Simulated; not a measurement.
Crystal: Nb.

```
Nb
1.0
    -1.66395    1.66395    1.66395
     1.66395   -1.66395    1.66395
     1.66395    1.66395   -1.66395
Nb
1
Direct
  0.00000 0.00000 0.00000
```

Base run:

| Item | Value |
| --- | --- |
| Program | unnamed code |
| Functional | LDA |
| Potentials or basis | all-electron LAPW, scalar-relativistic |
| Cutoff | 216 eV (chosen from the basis error) |
| Basis error allowed | 0.001 eV/atom |
| k mesh | 11 × 11 × 11 |
| Occupations | fermi-dirac, width 0.05 eV |
| Spin | no spin polarisation |

Its results: pressure -11.6 GPa.

Question: After a change of settings the same cell gave: pressure -7.8 GPa. Which change was it?
A. functional from LDA to PBE
B. functional from LDA to PBEsol
C. functional from LDA to r2SCAN

Answer: B.

PBEsol binds less tightly than LDA, so the same cell stands under more pressure.

Cost: 4 timed runs behind this took 15 to 18 s of wall time each, on one thread of Intel Xeon at 2.5 GHz (Skylake/Cascade Lake). The hosts were shared with other jobs. The program was a development build.
